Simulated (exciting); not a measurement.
# InPt3 (Yixunite) (Pm-3m) in exciting: equation of state

How stiff is InPt3 (Yixunite) in PBEsol, and what volume does it want? The cell is scaled to several volumes.

All numbers are computed with exciting sodium; they aren't measurements. Logs are shortened: lines on timing, memory, paths and dates and some standing lists are left out, and cuts for length are marked.

## 1. Starting point

It takes space group Pm-3m (No. 221, cubic). Conventional cell: a = 3.988 Å, b = 3.988 Å, c = 3.988 Å, α = 90.00°, β = 90.00°, γ = 90.00°. Around Pt (site symmetry 4/mmm) lie 8 Pt at 2.82 Å and 4 In at 2.82 Å. Around In (site symmetry m-3m) lie 12 Pt at 2.82 Å.

## 2. Equation of state, PBEsol, 14.91 Å³/atom (volume scaled by 0.94)

Input file input.xml:

```xml
<input>
  <title>InPt3</title>
  <structure speciespath="./" tshift="false">
    <crystal scale="1">
      <basevect>7.382384050390 0.000000000000 0.000000000000</basevect>
      <basevect>0.000000000000 7.382384050390 0.000000000000</basevect>
      <basevect>0.000000000000 0.000000000000 7.382384050390</basevect>
    </crystal>
    <species speciesfile="Pt.xml" rmt="2.3">
      <atom coord="0.500000000000 0.000000000000 0.500000000000"/>
      <atom coord="0.000000000000 0.500000000000 0.500000000000"/>
      <atom coord="0.500000000000 0.500000000000 0.000000000000"/>
    </species>
    <species speciesfile="In.xml" rmt="2.3">
      <atom coord="0.000000000000 0.000000000000 0.000000000000"/>
    </species>
  </structure>
  <groundstate do="fromscratch" ngridk="7 7 7" rgkmax="9" gmaxvr="14" lmaxapw="10" lmaxmat="10" lmaxvr="8" xctype="GGA_PBE_SOL" stype="Fermi Dirac" swidth="0.00183747" nempty="26" ValenceRelativity="iora*" epsengy="1e-05" epspot="1e-05" maxscl="60" outputlevel="normal"/>
</input>
```

Potentials or basis: all-electron LAPW+lo, shipped species files, valence relativity iora*.

Command:

```console
$ OMP_NUM_THREADS=1 exciting_smp
```

INFO.OUT:

```text
================================================================================
EXCITING SODIUM started
[... 10 lines left out ...]

 Lattice vectors (cartesian) :
      7.3823840504      0.0000000000      0.0000000000
      0.0000000000      7.3823840504      0.0000000000
      0.0000000000      0.0000000000      7.3823840504

 Reciprocal lattice vectors (cartesian) :
      0.8511051802      0.0000000000      0.0000000000
      0.0000000000      0.8511051802      0.0000000000
      0.0000000000      0.0000000000      0.8511051802

 Unit cell volume                           :     402.3369354728
 Brillouin zone volume                      :       0.6165235940

 Species :    1 (Pt)
     parameters loaded from                 :    Pt.xml
     name                                   :    platinum
     nuclear charge                         :     -78.00000000
     electronic charge                      :      78.00000000
     atomic mass                            :  355605.43990000
     muffin-tin radius                      :       2.30000000
     # of radial points in muffin-tin       :     450

     atomic positions (lattice) :
       1 :   0.50000000  0.00000000  0.50000000
       2 :   0.00000000  0.50000000  0.50000000
       3 :   0.50000000  0.50000000  0.00000000

 Species :    2 (In)
     parameters loaded from                 :    In.xml
     name                                   :    indium
     nuclear charge                         :     -49.00000000
     electronic charge                      :      49.00000000
     atomic mass                            :  209300.41010000
     muffin-tin radius                      :       2.30000000
     # of radial points in muffin-tin       :     400

     atomic positions (lattice) :
       1 :   0.00000000  0.00000000  0.00000000

 Total number of atoms per unit cell        :       4

 Spin treatment                             :    spin-unpolarised

 Number of Bravais lattice symmetries       :      48
 Number of crystal symmetries               :      48

 k-point grid                               :       7    7    7
 Total number of k-points                   :      20
 k-point set is reduced with crystal symmetries

 R^MT_min * |G+k|_max (rgkmax)              :       9.00000000
 Species with R^MT_min                      :       1 (Pt)
 Maximum |G+k| for APW functions            :       3.91304348
 Maximum |G| for potential and density      :      14.00000000

 G-vector grid sizes                        :      36    36    36
 Total number of G-vectors                  :   18805

 Maximum angular momentum used for
     APW functions                          :      10
     computing H and O matrix elements      :      10
     potential and density                  :       8
     inner part of muffin-tin               :       2

 Total nuclear charge                       :    -283.00000000
 Total electronic charge                    :     283.00000000
 Total core charge                          :     174.00000000
 Total valence charge                       :     109.00000000

 Number of empty states                     :      26
 Total number of valence states             :      81

 Maximum Hamiltonian size                   :     532
 Maximum number of plane-waves              :     437
 Total number of local-orbitals             :      95

 Exchange-correlation type                  :      22
     PBEsol, Phys. Rev. Lett. 100, 136406 (2008)
     Generalised gradient approximation (GGA)

[... 20 lines left out ...]
+ SCF iteration number :    1                                                  +
++++++++++++++++++++++++++++++++++++++++++++++++++++++++++++++++++++++++++++++++
 Total energy                               :    -61140.56899596
 _______________________________________________________________
 Fermi energy                               :         0.53800821
 Kinetic energy                             :     69527.21963492
 Coulomb energy                             :   -129454.88192471
 Exchange energy                            :     -1193.75882470
 Correlation energy                         :       -19.14788147

 DOS at Fermi energy (states/Ha/cell)       :        72.27197947

 Electron charges :
     core                                   :       174.00000000
     core leakage                           :         0.00751517
     valence                                :       109.00000000
     interstitial                           :         9.25148403
     charge in muffin-tin spheres :
                  atom     1    Pt          :        75.62490585
                  atom     2    Pt          :        75.62490585
                  atom     3    Pt          :        75.62490585
                  atom     4    In          :        46.87379842
     total charge in muffin-tins            :       273.74851597
     total charge                           :       283.00000000

++++++++++++++++++++++++++++++++++++++++++++++++++++++++++++++++++++++++++++++++
+ SCF iteration number :    2                                                  +
++++++++++++++++++++++++++++++++++++++++++++++++++++++++++++++++++++++++++++++++
 Total energy                               :    -61185.06411831
 _______________________________________________________________
 Fermi energy                               :         0.51030768
 Kinetic energy                             :     69498.74269684
 Coulomb energy                             :   -129470.13523277
 Exchange energy                            :     -1194.52032679
 Correlation energy                         :       -19.15125559

 DOS at Fermi energy (states/Ha/cell)       :        81.64708852

 Electron charges :
     core                                   :       174.00000000
     core leakage                           :         0.00721016
     valence                                :       109.00000000
     interstitial                           :         8.82217015
     charge in muffin-tin spheres :
                  atom     1    Pt          :        75.79899894
                  atom     2    Pt          :        75.79899894
                  atom     3    Pt          :        75.79899894
                  atom     4    In          :        46.78083302
     total charge in muffin-tins            :       274.17782985
     total charge                           :       283.00000000

 RMS change in effective potential (target) :  0.416758E-01  ( 0.100000E-04)
 Absolute change in total energy   (target) :   44.4951      ( 0.100000E-04)
 Charge distance                   (target) :  0.444914E-02  ( 0.100000E-04)

++++++++++++++++++++++++++++++++++++++++++++++++++++++++++++++++++++++++++++++++
+ SCF iteration number :    3                                                  +
++++++++++++++++++++++++++++++++++++++++++++++++++++++++++++++++++++++++++++++++
 Total energy                               :    -61200.09965230
 _______________________________________________________________
 Fermi energy                               :         0.50084566
 Kinetic energy                             :     69488.56950133
 Coulomb energy                             :   -129474.72988721
 Exchange energy                            :     -1194.78668542
 Correlation energy                         :       -19.15258100

 DOS at Fermi energy (states/Ha/cell)       :        83.65016326

 Electron charges :
     core                                   :       174.00000000
     core leakage                           :         0.00710312
     valence                                :       109.00000000
     interstitial                           :         8.66576644
     charge in muffin-tin spheres :
                  atom     1    Pt          :        75.85463322
                  atom     2    Pt          :        75.85463322
                  atom     3    Pt          :        75.85463322
                  atom     4    In          :        46.77033391
     total charge in muffin-tins            :       274.33423356
     total charge                           :       283.00000000
[... 438 lines left out ...]
 Electron charges :
     core                                   :       174.00000000
     core leakage                           :         0.00704398
     valence                                :       109.00000000
     interstitial                           :         8.61009425
     charge in muffin-tin spheres :
                  atom     1    Pt          :        75.85949977
                  atom     2    Pt          :        75.85949977
                  atom     3    Pt          :        75.85949977
                  atom     4    In          :        46.81140643
     total charge in muffin-tins            :       274.38990575
     total charge                           :       283.00000000

 RMS change in effective potential (target) :  0.256257E-08  ( 0.100000E-04)
 Absolute change in total energy   (target) :  0.650197E-05  ( 0.100000E-04)
 Charge distance                   (target) :  0.860648E-09  ( 0.100000E-04)

++++++++++++++++++++++++++++++++++++++++++++++++++++++++++++++++++++++++++++++++
+ SCF iteration number :   19                                                  +
++++++++++++++++++++++++++++++++++++++++++++++++++++++++++++++++++++++++++++++++
 Total energy                               :    -61205.36577545
 _______________________________________________________________
 Fermi energy                               :         0.48742303
 Kinetic energy                             :     69483.01087046
 Coulomb energy                             :   -129474.39085777
 Exchange energy                            :     -1194.83290295
 Correlation energy                         :       -19.15288519

 DOS at Fermi energy (states/Ha/cell)       :        85.63038600

 Electron charges :
     core                                   :       174.00000000
     core leakage                           :         0.00704398
     valence                                :       109.00000000
     interstitial                           :         8.61009422
     charge in muffin-tin spheres :
                  atom     1    Pt          :        75.85949978
                  atom     2    Pt          :        75.85949978
                  atom     3    Pt          :        75.85949978
                  atom     4    In          :        46.81140643
     total charge in muffin-tins            :       274.38990578
     total charge                           :       283.00000000

 RMS change in effective potential (target) :  0.389491E-08  ( 0.100000E-04)
 Absolute change in total energy   (target) :  0.372894E-05  ( 0.100000E-04)
 Charge distance                   (target) :  0.314649E-09  ( 0.100000E-04)

++++++++++++++++++++++++++++++++++++++++++++++++++++++++++++++++++++++++++++++++
| Convergency criteria checked for the last 2 iterations                       +
| Convergence targets achieved. Performing final SCF iteration                 +
++++++++++++++++++++++++++++++++++++++++++++++++++++++++++++++++++++++++++++++++
 Total energy                               :    -61205.36577340
 _______________________________________________________________
 Fermi energy                               :         0.48742303
 Kinetic energy                             :     69483.01087138
 Coulomb energy                             :   -129474.39085669
 Exchange energy                            :     -1194.83290290
 Correlation energy                         :       -19.15288519

 DOS at Fermi energy (states/Ha/cell)       :        85.63038633

 Electron charges :
     core                                   :       174.00000000
     core leakage                           :         0.00704398
     valence                                :       109.00000000
     interstitial                           :         8.61009424
     charge in muffin-tin spheres :
                  atom     1    Pt          :        75.85949977
                  atom     2    Pt          :        75.85949977
                  atom     3    Pt          :        75.85949977
                  atom     4    In          :        46.81140644
     total charge in muffin-tins            :       274.38990576
     total charge                           :       283.00000000

++++++++++++++++++++++++++++++++++++++++++++++++++++++++++++++++++++++++++++++++
[... 12 lines left out ...]
| EXCITING SODIUM stopped                                                      =
================================================================================
```

Run time: 6.2 min. Hardware: 1 thread of AMD EPYC 7R43 (Zen 3), shared host; peak memory 0.2 GiB.

Results:

```
Free energy                                       : -1665482.8739 eV
Band gap on the k mesh                            : none (metal or under the smearing width)
All electrons inside the program's atomic spheres : Pt 75.86; In 46.81 (radii Pt 2.3, In 2.3 bohr)
```

Caveat: the log's total energy holds no entropy term; the free energy is that total less TS from the occupations.

## 3. Equation of state, PBEsol, 15.22 Å³/atom (volume scaled by 0.96)

input.xml: that of step 2 with these lines changed.

```diff
@@ -4,5 +4,5 @@
     <crystal scale="1">
-      <basevect>7.382384050390 0.000000000000 0.000000000000</basevect>
-      <basevect>0.000000000000 7.382384050390 0.000000000000</basevect>
-      <basevect>0.000000000000 0.000000000000 7.382384050390</basevect>
+      <basevect>7.434374383369 0.000000000000 0.000000000000</basevect>
+      <basevect>0.000000000000 7.434374383369 0.000000000000</basevect>
+      <basevect>0.000000000000 0.000000000000 7.434374383369</basevect>
     </crystal>
```

Potentials or basis: all-electron LAPW+lo, shipped species files, valence relativity iora*.

Command:

```console
$ OMP_NUM_THREADS=1 exciting_smp
```

Run time: 4.6 min. Hardware: 1 thread of AMD EPYC 7R43 (Zen 3), shared host; peak memory 0.2 GiB.

It converged, with:

```yaml
Free_energy: -1665482.9740 eV
Band_gap_on_the_k_mesh: none (metal or under the smearing width)
All_electrons_inside_the_program's_atomic_spheres: Pt 75.83; In 46.78 (radii Pt 2.3, In 2.3 bohr)
```

Caveat: the log's total energy holds no entropy term; the free energy is that total less TS from the occupations.

(Part 1 of 2 ends here.)
